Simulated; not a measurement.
The calculation used DFT PBE, scalar-relativistic, plane waves, PAW. Settings: cutoff 420 eV, Γ-centred meshes spaced at most about 0.3 Å⁻¹ (2π included), Gaussian smearing. No spin polarisation.

All energies are static (0 K, no zero-point motion).

Task: Which of these relaxed structures of MgO is the lowest in energy?
A.

```
Mg O
1.0
     5.39262    0.00000    0.00000
     0.00000    5.39262    0.00000
     0.00000    0.00000    5.39262
Mg O
4 4
Cartesian
  4.7185 4.7185 4.7185
  3.3704 0.6741 2.0222
  0.6741 2.0222 3.3704
  2.0222 3.3704 0.6741
  2.0222 2.0222 2.0222
  0.6741 3.3704 4.7185
  3.3704 4.7185 0.6741
  4.7185 0.6741 3.3704
```

B.

```
Mg O
1.0
     2.97919    0.00000    0.00000
     0.00000    3.23380    0.00000
     0.00000    0.00000    7.78149
Mg O
3 3
Cartesian
  1.4896 1.6169 1.3299
  1.4896 1.6169 6.4515
  0.0000 0.0000 3.8907
  1.4896 0.0000 2.5236
  0.0000 1.6169 0.0000
  1.4896 0.0000 5.2579
```

Result: B. The other, A, lies 195 meV/atom higher. Forms: B Pmmm; A P4_132. Counting O atoms around Mg (those within 1.25 times the shortest such distance or 1.15 times the sum of covalent radii): B has Mg 4; A has Mg 3. Both come from invented guesses. The lowest form computed isn't among them: it has the rock salt type, space group Fm-3m (No. 225), 9.6 Å³/atom, is reached from a Materials Project cell and lies 0.31 eV/atom below the best shown.

Cells relaxed within their symmetry can be saddle points. Some types were kept out of the candidates beforehand, so the set may lack a known form.
